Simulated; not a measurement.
The system is AgO.

```
Ag O
1.0
     5.85170    0.00000    0.00000
     0.00000    3.46740    0.00000
    -1.66388    0.00000    5.22528
Ag O
4 4
Direct
  0.50000 0.50000 0.00000
  0.50000 0.00000 0.50000
  0.00000 0.50000 0.50000
  0.00000 0.00000 0.00000
  0.29490 0.15300 0.71870
  0.70510 0.65300 0.78130
  0.70510 0.84700 0.28130
  0.29490 0.34700 0.21870
```

```yaml
Program: an electronic-structure code
Task: relaxation of cell and atoms
Functional: PBEsol
Potentials_or_basis: built-in PAW
Cutoff: "420 eV (not typed: the program's choice for these potentials)"
k_mesh: 5 × 8 × 5
Occupations: fermi-dirac, width 0.05 eV
Spin: no spin polarisation
```

At the start: volume 13.25 Å³/atom.

Q: How do energy, volume and symmetry change on relaxing?

A: It ends after 11 steps and the volume is 13.33 Å³/atom (+0.5 %); space group P2_1/c (No. 14, to 0.05 Å).

The path:
| step | energy change (eV) | largest force (eV/Å) | volume (Å³) |
| --- | --- | --- | --- |
| 1 | 0.0000 | 0.4332 | 106.02 |
| 2 | -0.0360 | 0.2439 | 105.84 |
| 3 | -0.0482 | 0.0514 | 106.98 |
| 4 | -0.0521 | 0.0096 | 106.06 |
| 5 | -0.0511 | 0.0044 | 106.53 |
| 6 | -0.0514 | 0.0026 | 106.47 |
| 7 | -0.0540 | 0.0028 | 106.47 |
| 8 | -0.0539 | 0.0035 | 106.56 |
| 9 | -0.0543 | 0.0035 | 106.56 |
| 10 | -0.0542 | 0.0004 | 106.60 |
| 11 | -0.0544 | 0.0005 | 106.60 |

Final structure:
```yaml
crystal:
  lattice:
    - [5.75783, 0.00000, -0.04062]
    - [0.00000, 3.52830, 0.00000]
    - [-1.67346, 0.00000, 5.25911]
  atoms:
    - { symbol: Ag, position: [0.50000, 0.50000, 0.00000] }
    - { symbol: Ag, position: [0.50000, 0.00000, 0.50000] }
    - { symbol: Ag, position: [0.00000, 0.50000, 0.50000] }
    - { symbol: Ag, position: [0.00000, 0.00000, 0.00000] }
    - { symbol: O, position: [0.29129, 0.16880, 0.71636] }
    - { symbol: O, position: [0.70871, 0.66880, 0.78364] }
    - { symbol: O, position: [0.70871, 0.83120, 0.28364] }
    - { symbol: O, position: [0.29129, 0.33120, 0.21636] }
```

Caveat: the plane-wave basis is chosen anew once the cell has moved, so the energies of steps on either side of that aren't comparable; the pressure holds a Pulay correction of +0.5 GPa for the finite cutoff; the PAW data sets come from PBE, with cores solved anew for the run's functional, which leaves a small shift of forces and pressure.

The PBEsol cell relaxation behind this (8 atoms in its input) took 71 s on 4 threads of Arm Neoverse V1, with a peak memory of 0.65 GiB. Command: `dft run input.yaml --threads 4 --pin off --max-ram 11264MiB --backend cpu --events-out ev --progress --plain --runs-dir out`. The host was shared with other jobs. The program was a development build.
